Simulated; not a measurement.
# Calculated 91Zr nuclear quadrupole resonance for Zr3N4

Cell: a structure deposited in the COD, its atoms then relaxed with PBE in this cell.

Space group I-43d (No. 220); a = 6.7400 Å.

| site | Wyckoff | site symmetry | x | y | z |
| --- | --- | --- | --- | --- | --- |
| Zr | 12a | -4.. | 0.3750 | 0.0000 | 0.2500 |
| N | 16c | .3. | 0.0687 | 0.0687 | 0.0687 |

One atom of each set is listed; the run and its k-mesh use a cell of 14 atoms with edges of 5.84, 5.84, 5.84 Å.

Computed with an electronic-structure code: DFT, PBE, plane waves and PAW, scalar-relativistic, 420 eV cutoff, Γ-centred 6×6×6 k-points, Fermi–Dirac smearing 0.02 eV.

91Zr: I = 5/2, Q = -176.0 mb (year-2017 value). Static lattice, zero field.

(1) The simulated lines lie at 6.37, 12.7 MHz. What are |C_Q|, η and |V_zz| at Zr?

Results:

(1) For I = 5/2 and η = 0 the lines are 3|C_Q|/20 and twice that; η pulls their ratio below 2. Here |C_Q| = 42.5 MHz, η = 0.00 and |V_zz| = 9.98 × 10²¹ V/m². The calculation gives V_zz positive; the lines don't show the sign. The site has 8 N at 2.23–2.44 Å.

An axis of threefold or higher order runs through Zr, so V_zz lies along it and η is zero.

Without spin–orbit coupling (the program notes it for Zr) the gradients can shift by some per cent, and by up to a factor of two, as the program warns.

Run time: a run of the calculation behind this (14 atoms in its input) needed 23 s on one thread of Intel Xeon 6975P-C (Granite Rapids). The command was `dft run input.yaml --threads 1 --pin off --max-ram 2560MiB --backend cpu --events-out ev --progress --plain --runs-dir out`. The host was shared, and the program was a development build.
